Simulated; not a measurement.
**BeTe at several levels of theory**

One geometry, relaxed with PBE, and single points on it; plane waves with PAW potentials, scalar-relativistic unless the row names spin-orbit coupling. No spin polarisation. Meshes are on the primitive cell of 4 atoms. Gaps are the least over mesh and band path; pressure is positive in compression. Smearing is Gaussian, 0.02 eV.

```yaml
crystal:
  lattice:
    - [3.99048, 0.00000, 0.00000]
    - [-1.99524, 3.45586, 0.00000]
    - [0.00000, 0.00000, 6.58558]
  atoms:
    - { symbol: Be, position: [0.66667, 0.33333, 0.50066] }
    - { symbol: Be, position: [0.33333, 0.66667, 0.00066] }
    - { symbol: Te, position: [0.66667, 0.33333, 0.87434] }
    - { symbol: Te, position: [0.33333, 0.66667, 0.37434] }
```

| level | cutoff (eV) | k mesh | gap (eV) | pressure (GPa) | rough cost with bands (core-min) |
| --- | --- | --- | --- | --- | --- |
| PBE | 420 | 9×9×4 | 2.24 | 0.0 | 1.1 |

Question: What do r2SCAN, PBE with spin-orbit coupling, PBEsol give on the same cell?

Answer:
| level | cutoff (eV) | k mesh | gap (eV) | pressure (GPa) | rough cost with bands (core-min) |
| --- | --- | --- | --- | --- | --- |
| r2SCAN | 500 | 9×9×4 | 2.58 | -0.2 | 1.5 |
| PBE with spin-orbit coupling | 420 | 9×9×4 | 1.94 | 0.0 | 0.9 |
| PBEsol | 420 | 9×9×4 | 2.17 | -1.8 | 1 |

Spin-orbit coupling is left out except in a row that names it, which matters for the bands of heavy elements.

This wurtzite form isn't the usual stable structure of the compound.

Hardware for the timed runs behind this: one thread of Intel Xeon Platinum 8375C (Ice Lake). The hosts were shared with other jobs. The program was a development build.
